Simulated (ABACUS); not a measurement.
Set up this calculation in ABACUS 3.10.1, as the native input.

```yaml
Task: band structure
Functional: PBE
Potentials_or_basis: SPMS ONCV 1.0 PBE
Cutoff: 1361 eV
Density_cutoff: 5442 eV
Basis: TZDP LCAO (the cutoffs set its grid)
Occupations: fermi-dirac, width 0.05 eV
Spin: no spin polarisation
Orbital_files: Si Si_confined-atom_7au_3s3p2d1f.orb
Radial_cutoff_of_the_potentials_pseudo_rcut: 10 bohr
Density: read from an earlier self-consistent run
Path: G-X-W-K-G-L-U-W-L-K, U-X
Points_for_each_segment_of_the_path: 10
SCF_threshold_on_the_density: 1e-07
Max_SCF_steps: 100
Eigensolver: genelpa
Mixing: broyden
Mixing_share: 0.7
Symmetry_key: -1
Bands: 14
```

The system is Si.

```xyz
2
Lattice="0.0000 2.7219 2.7219 2.7219 0.0000 2.7219 2.7219 2.7219 0.0000" Properties=species:S:1:pos:R:3 pbc="T T T"
Si    2.7219    2.7219    2.7219
Si    4.0828    4.0828    4.0828
```

The input as run:

INPUT

```
INPUT_PARAMETERS
suffix              Si
calculation         nscf
basis_type          lcao
pseudo_dir          ./
orbital_dir         ./
symmetry            -1
dft_functional      pbe
ecutwfc             100.0
pseudo_rcut         10
nspin               1
nbands              14
ks_solver           genelpa
smearing_method     fd
smearing_sigma      0.00367493
scf_thr             1e-07
scf_nmax            100
mixing_type         broyden
mixing_beta         0.7
init_chg            file
out_band            1
```

STRU

```
ATOMIC_SPECIES
Si 28.0850 14_Si_4_1.9_1.9_pbe_n_v1.0.upf

NUMERICAL_ORBITAL
Si_confined-atom_7au_3s3p2d1f.orb

LATTICE_CONSTANT
1.8897261246

LATTICE_VECTORS
0.0000000000 2.7218511865 2.7218511865
2.7218511865 0.0000000000 2.7218511865
2.7218511865 2.7218511865 0.0000000000

ATOMIC_POSITIONS
Cartesian

Si
0.0
2
2.7218511865 2.7218511865 2.7218511865 1 1 1
4.0827767798 4.0827767798 4.0827767798 1 1 1
```

KPT

```
K_POINTS
12
Line
0.00000000 0.00000000 0.00000000 10 // G
0.50000000 0.00000000 0.50000000 10 // X
0.50000000 0.25000000 0.75000000 10 // W
0.37500000 0.37500000 0.75000000 10 // K
0.00000000 0.00000000 0.00000000 10 // G
0.50000000 0.50000000 0.50000000 10 // L
0.62500000 0.25000000 0.62500000 10 // U
0.50000000 0.25000000 0.75000000 10 // W
0.50000000 0.50000000 0.50000000 10 // L
0.37500000 0.37500000 0.75000000 1 // K
0.62500000 0.25000000 0.62500000 10 // U
0.50000000 0.00000000 0.50000000 1 // X
```

Potentials or basis: SPMS ONCV 1.0 PBE, TZDP LCAO (the cutoffs set its grid).

Run with:

```sh
$ OMP_NUM_THREADS=1 mpirun -np 4 abacus > log
```

It gave:

The band gap along the path is 0.60 eV, indirect (least direct gap 2.55 eV).

Caveat: the atomic orbitals were generated for these runs and aren't a published set; the density is read from an earlier self-consistent run, whose mesh may be coarse; the basis of atomic orbitals isn't converged, which shifts pressures, moduli and gaps.

Wall time 1.4 s on 4 MPI ranks on Intel(R) Xeon(R) Platinum 8259CL CPU @ 2.50GHz (Skylake/Cascade Lake) (shared host), peak memory 0.4 GiB a rank.
